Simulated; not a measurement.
**ScCu: dependence on the functional**

Method: plane-wave DFT with PAW. The atoms stay where they are, in a cell that isn't relaxed at these levels; pressure is positive in compression.

```
Sc Cu
1.0
     3.25600    0.00000    0.00000
     0.00000    3.25600    0.00000
     0.00000    0.00000    3.25600
Sc Cu
1 1
Direct
  0.50000 0.50000 0.50000
  0.00000 0.00000 0.00000
```

```
occupation rule : Gaussian smearing, 0.1 eV
spin treatment  : unpolarised
```

```csv
functional,mesh,cutoff (eV),gap on mesh (eV),P (GPa)
PBE,14×14×14,420,metal,0.2
LDA,14×14×14,420,metal,-7.6
```

What do the runs give for PBEsol, r2SCAN?

They give:

| functional | mesh | cutoff (eV) | gap on mesh (eV) | P (GPa) |
| --- | --- | --- | --- | --- |
| PBEsol | 14×14×14 | 420 | metal | -3.9 |
| r2SCAN | 14×14×14 | 500 | metal | -1.7 |

1 further run of this set didn't finish or converge.

Wall times with 2 atoms in the input: PBEsol single point, 1.5 s; LDA single point, 1.8 s; PBE single point, 1.8 s; r2SCAN single point, 3.9 s. They ran on 2 threads (processor not recorded). Each time covers all that its run computed. The program was a development build.
